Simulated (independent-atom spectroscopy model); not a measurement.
**NbS₂Cl₂: calculated X-ray and electron spectroscopy data**

Density 3.482 g/cm³ (from a cell in the Crystallography Open Database); formula mass 228 g/mol; mass fractions Nb 40.8 %, S 28.1 %, Cl 31.1 %.

**Photoelectron survey.** Peak areas are calculated for a homogeneous solid (computed cross sections, dipole angular factors, TPP-2M paths, tabulated binding energies of the elements, no chemical shifts). The TPP-2M gap parameter is set to 0, which shortens the paths if the solid is an insulator. Listed are full shells bound by more than 14 eV, with kinetic energy above 150 eV and area above 1 % of the strongest (a doublet is listed only if both partners pass the cuts on binding and kinetic energy, and then whole if its stronger partner passes 1 %); Auger lines and the 2s levels of N, O and F are left out, and shallow levels are bands in real solids.

Conditions: photon energy 1486.7 eV, 60° between source and analyser.

| binding energy (eV) | assignment | relative intensity |
| --- | --- | --- |
| 18.0 | Cl 3s | 8.2 |
| 30.8 | Nb 4p3/2 | 16.8 |
| 32.6 | Nb 4p1/2 | 8.7 |
| 56.4 | Nb 4s | 8.9 |
| 162.5 | S 2p3/2 | 43.5 |
| 163.6 | S 2p1/2 | 22.2 |
| 200.0 | Cl 2p3/2 | 58.2 |
| 202.0 | Cl 2p1/2 | 29.8 |
| 202.3 | Nb 3d5/2 | 92.9 |
| 205.0 | Nb 3d3/2 | 64.0 |
| 230.9 | S 2s | 57.6 |
| 270.0 | Cl 2s | 66.4 |
| 360.6 | Nb 3p3/2 | 100.0 |
| 376.1 | Nb 3p1/2 | 50.6 |
| 466.6 | Nb 3s | 38.4 |

**Photon attenuation.** Calculated by the mixture rule from the Elam, Ravel and Sieber tables (narrow beam).

```
hν (keV)  μ/ρ (cm²/g)  half-value layer (mm)  photo (%)  coherent (%)  incoherent (%)
    7.79        129.0                 0.0154       98.6           1.3             0.1
   8.048        118.0                 0.0169       98.5           1.4             0.1
      15        20.80                 0.0957       95.5           4.0             0.5
      20        35.72                 0.0557       98.1           1.6             0.3
    29.4        12.90                  0.154       96.5           2.5             1.0
   122.1       0.3607                   5.52       56.7           8.2            35.1
   140.5       0.2806                   7.09       48.1           8.1            43.8
     194       0.1777                   11.2       29.3           7.0            63.7
     200       0.1715                   11.6       27.7           6.8            65.4
   661.7      0.07519                   26.5        2.5           1.5            96.0
```

**X-ray optical constants.** Computed refractive index n = 1 − δ + iβ (Henke tables, independent atoms, no near-edge structure). The attenuation length counts photoabsorption alone, and no critical angle is given where β exceeds 0.3 δ.

| hν (eV) | δ | β | attenuation length (μm) | critical angle (°) |
| --- | --- | --- | --- | --- |
| 91.84 | 2.528e-02 | 4.725e-03 | 0.227 | 12.9 |
| 197 | 1.379e-03 | 4.020e-03 | 0.125 | – |
| 277 | 3.434e-03 | 4.961e-03 | 0.0718 | – |
| 674 | 1.322e-03 | 4.606e-04 | 0.318 | – |
| 676.8 | 1.312e-03 | 4.545e-04 | 0.321 | – |
| 868 | 8.231e-04 | 2.018e-04 | 0.563 | 2.32 |
| 1253.6 | 3.955e-04 | 5.646e-05 | 1.39 | 1.61 |
| 1740 | 1.983e-04 | 1.732e-05 | 3.27 | 1.14 |
| 9251.7 | 7.998e-06 | 2.871e-07 | 37.2 | 0.229 |
| 17479.3 | 2.189e-06 | 2.495e-08 | 226 | 0.120 |
| 17700 | 2.131e-06 | 2.377e-08 | 235 | 0.118 |

The total electron density is 0.984 per Å³.

**Electron mean free paths.** Calculated: TPP-2M for λ, Dirac partial waves of free atoms for elastic scattering, and the effective attenuation length L = λ(1 − 0.738 ω), ω being the single-scattering albedo. The TPP-2M gap parameter is set to 0, which shortens the paths if the solid is an insulator. Both formulas are extrapolated above 2 keV.

TPP-2M valence count per formula unit: 31; free-electron plasmon energy 19.8 eV.

```tsv
energy (eV)	inelastic λ (nm)	elastic (nm)	transport (nm)	albedo	attenuation length (nm)
200	0.714	0.528	1.49	0.324	0.544
300	0.912	0.660	2.23	0.290	0.717
1000	2.16	1.30	9.57	0.184	1.87
1200	2.49	1.46	12.3	0.168	2.18
1400	2.81	1.61	15.2	0.156	2.48
2300	4.18	2.23	31.2	0.118	3.81
3330	5.65	2.88	54.4	0.094	5.26
10000	14.2	6.56	312	0.044	13.8
```
